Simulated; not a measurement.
**LaH3C3O6: the band gap up the ladder of functionals**

One table from this session's results is given with a row withheld; the runs are named, their logs left out.

Program: an electronic-structure code. PAW datasets, plane waves. Calculated at 0 K for a non-magnetic cell.

## Starting point

The cell was relaxed beforehand with r2SCAN.

Space group R3m (No. 160), trigonal; conventional cell a = 10.728 Å, c = 4.171 Å, 10.66 Å³ an atom. Near La stand 9 O at 2.51–2.63 Å; near H stand 1 C at 1.10 Å; near C stand 1 H at 1.10 Å and 2 O at 1.25–1.27 Å; near O stand 1 C at 1.25 Å; near O stand 1 C at 1.27 Å.

Coordinates:

```cif
data_structure
_symmetry_space_group_name_H-M 'R3m:H'
_symmetry_Int_Tables_number 160
_cell_length_a 10.7276
_cell_length_b 10.7276
_cell_length_c 4.1713
_cell_angle_alpha 90.000
_cell_angle_beta 90.000
_cell_angle_gamma 120.000
_cell_volume 415.73
loop_
_atom_site_label
_atom_site_type_symbol
_atom_site_symmetry_multiplicity
_atom_site_Wyckoff_symbol
_atom_site_fract_x
_atom_site_fract_y
_atom_site_fract_z
_atom_site_occupancy
La1 La 3 a 0.00000 0.00000 0.00339 1
H1 H 9 b 0.65650 0.82825 0.21333 1
C1 C 9 b 0.69432 0.84716 0.46308 1
O1 O 9 b 0.60329 0.80164 0.68404 1
O2 O 9 b 0.82926 0.91463 0.50642 1
```

The first run:

The input, input.yaml:

```yaml
crystal:
  lattice:
    - [5.3638235633, 3.0968049782, 1.3904290092]
    - [-5.3638235633, 3.0968049782, 1.3904290092]
    - [0.0, -6.1936099563, 1.3904290093]
  atoms:
    - { symbol: La, position: [0.0033870298, 0.0033870298, 0.0033870298] }
    - { symbol: H, position: [0.8698329483, 0.3850818141, 0.3850818141] }
    - { symbol: H, position: [0.3850818141, 0.8698329483, 0.3850818141] }
    - { symbol: H, position: [0.3850818141, 0.3850818141, 0.8698329483] }
    - { symbol: C, position: [0.1574004941, 0.6159212914, 0.6159212914] }
    - { symbol: C, position: [0.6159212914, 0.1574004941, 0.6159212914] }
    - { symbol: C, position: [0.6159212914, 0.6159212914, 0.1574004941] }
    - { symbol: O, position: [0.2873307306, 0.8823968021, 0.8823968021] }
    - { symbol: O, position: [0.8823968021, 0.2873307306, 0.8823968021] }
    - { symbol: O, position: [0.8823968021, 0.8823968021, 0.2873307306] }
    - { symbol: O, position: [0.3356748324, 0.5917875746, 0.5917875746] }
    - { symbol: O, position: [0.5917875746, 0.3356748324, 0.5917875746] }
    - { symbol: O, position: [0.5917875746, 0.5917875746, 0.3356748324] }
kpoints:
  mp_grid: { grid: [6, 6, 6] }
  band_path:
    path:
      - [[0.0, 0.0, 0.0], [0.5, 4.193907814547e-17, -3.229759849819e-17], [0.5, -0.5, 0.5], [0.2002650729132, -0.7997349270868, 0.2002650729132]]
      - [[0.2002650729132, 0.2002650729132, 0.2002650729132], [0.0, 0.0, 0.0], [0.5, -0.5, 1.12753458302e-31]]
    npoints: 10
hamiltonian:
  xc: pbe
scf:
  occupations: { method: fermi_dirac, width: 0.02 }
  n_extra_bands: 7
output:
  forces: true
  stress: true
  eigenvalues: true
```

Among the steps run: PBE band path; Single point with r2SCAN; Single point with HSE06; PBE+SOC at the same geometry; PBE0.

One of the session's tables, all rows but one given; the rest of the session is left out.

```
  level  gap (eV)
    PBE      4.21
 r2SCAN         ?
  HSE06      6.12
PBE+SOC      4.18
   PBE0      6.89
```

**Question.** Estimate the row for r2SCAN.

The run gave: gap (eV): 4.75. In the column «gap (eV)» it lies between PBE (4.21) and HSE06 (6.12).

Meshes: PBE 6×6×6, r2SCAN 6×6×6, HSE06 4×4×4, PBE+SOC 6×6×6, PBE0 4×4×4

PBE reaches 69 % of the HSE06 value, and r2SCAN 78 %. PBE0 lies 0.78 eV above HSE06, which differs from it by screening the long-range exchange.

Limits of these values: Warnings in the runs' records: stress scf threshold loose, stress exchange threshold loose.

Timing: 5 timed runs behind this (inputs of 13 atoms) took 3.9 to 48 s of wall time each (median 5.8 s), on one NVIDIA H100 GPU, with 2 threads of AMD EPYC 7R13 (Zen 3). For example: r2SCAN single point, 3.9 s; PBE band structure, 4 s; PBE0 single point, 41 s; HSE06 single point, 48 s. Each time covers all that its run computed. The hosts were shared with other jobs. The program was a development build.
